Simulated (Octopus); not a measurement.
The system is Si.

```xyz
2
Lattice="0.0000 2.7219 2.7219 2.7219 0.0000 2.7219 2.7219 2.7219 0.0000" Properties=species:S:1:pos:R:3 pbc="T T T"
Si    2.7219    2.7219    2.7219
Si    4.0828    4.0828    4.0828
```

Base run:

| Item | Value |
| --- | --- |
| Program | Octopus 16.4 |
| Functional | PBE |
| Potentials or basis | pseudodojo_pbe (PseudoDojo 0.5, PBE) |
| Grid spacing | 0.203 Å |
| k mesh | 8 × 8 × 8 |
| Occupations | fermi-dirac, width 0.05 eV |
| Spin | no spin polarisation |

Its results: band gap on the k mesh 0.63 eV, indirect (least direct gap 2.55 eV).

Q: The run is repeated on the same cell with these changes: functional from PBE to PBEsol; potentials or basis from pseudodojo_pbe (PseudoDojo 0.5, PBE) to pseudodojo_pbesol (PseudoDojo 0.4, PBEsol). What comes out?

A: Band gap on the k mesh 0.52 eV, indirect (least direct gap 2.51 eV).

A k mesh can miss the band edges.

Not every run made on this cell is shown here.

Wall times with 2 atoms in the input: PBEsol single point, 45 s on one thread of AMD EPYC 7R43 (Zen 3); PBE single point, 47 s on one thread of Intel Xeon Platinum 8559C (Emerald Rapids). Each time covers all that its run computed. The hosts were shared, so the times are rough.
